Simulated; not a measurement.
# Zr2Ni under pressure

Computed with DFT PBEsol, scalar-relativistic, plane waves, PAW. Run with 420 eV cutoff, 10×10×10 k-mesh, Gaussian smearing of 0.10 eV, no spin polarisation.

Reference structure (relaxed):

```yaml
crystal:
  lattice:
    - [-3.21064, 3.21064, 2.57373]
    - [3.21064, -3.21064, 2.57373]
    - [3.21064, 3.21064, -2.57373]
  atoms:
    - { symbol: Zr, position: [0.16311, 0.66311, 0.82622] }
    - { symbol: Zr, position: [0.66311, 0.83689, 0.50000] }
    - { symbol: Zr, position: [0.83689, 0.33689, 0.17378] }
    - { symbol: Zr, position: [0.33689, 0.16311, 0.50000] }
    - { symbol: Ni, position: [0.75000, 0.75000, 0.00000] }
    - { symbol: Ni, position: [0.25000, 0.25000, 0.00000] }
```

Cell and atoms are relaxed at each pressure within the symmetry of the start, at zero temperature, so transitions that lower the symmetry aren't seen. The k-mesh given is that at zero pressure and may differ at others. a, b and c are the lengths of the cell vectors above.

Pressures computed: -1, 1, 4, 12, 25, 50, 90 GPa.

(1) At which pressure does the cell have a = 5.086, b = 5.086 and c = 5.086 Å?

## Answers

(1) About 12 GPa, where V/V0 = 0.923.

Timing: 8 of the runs behind this (inputs of 6 atoms) took 2.4 to 6.9 min of wall time each (median 2.8 min), on one thread of Arm Neoverse N1 or Arm Neoverse V1. Of these: PBEsol cell relaxation, 6.9 min. The hosts were shared, so the times are rough. The program was a development build.
